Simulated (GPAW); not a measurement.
# TaS2: single point with LDA

Slab: TaS2, a slab with vacuum.

```
S Ta
1.0
     3.33763    0.00000    0.00000
    -1.66881    2.89047    0.00000
     0.00000    0.00000   24.42983
S Ta
4 2
Cartesian
  0.0000 0.0000 7.5000
  0.0000 0.0000 10.6014
  1.6688 0.9635 13.8284
  1.6688 0.9635 16.9298
  1.6688 0.9635 9.0499
  0.0000 1.9270 15.3783
```

The cell isn't the ideal one: the (0 0 1) slab of TaS2, cut from the database cell, not relaxed.

```yaml
Program: GPAW 26.7.0
Task: single point
Functional: LDA
Potentials_or_basis: the program's PAW data sets (release 1.2.1) made for this functional
Basis: lcao:dzp
Grid_spacing: 0.16 Å
k_mesh: 9 × 9 × 1
Occupations: fermi-dirac, width 0.05 eV
Spin: no spin polarisation
```

```yaml
Band_gap_on_the_k_mesh: none (metal or under the smearing width)
Dipole_across_the_slab: 0.00 e·Å
Work_function_of_the_upper_face: 6.27 eV
Work_function_of_the_lower_face: 6.26 eV
```

Levels at points of the mesh, in eV from the Fermi level:
```tsv
k point	band 20	band 21	band 22	band 23	band 24	band 25	band 26	band 27	band 28	band 29
(0.00, 0.00, 0.00)	-1.29	-1.29	-1.27	-1.27	-0.92	1.00	1.42	3.37	3.37	3.41
```

Wall time 3.7 min on 1 thread of Arm Neoverse V2, on a shared host, peak memory 0.47 GiB.

Caveat: the basis of atomic orbitals isn't converged, which shifts pressures, moduli and gaps. Spin-orbit coupling is left out, which matters for the levels of Ta.
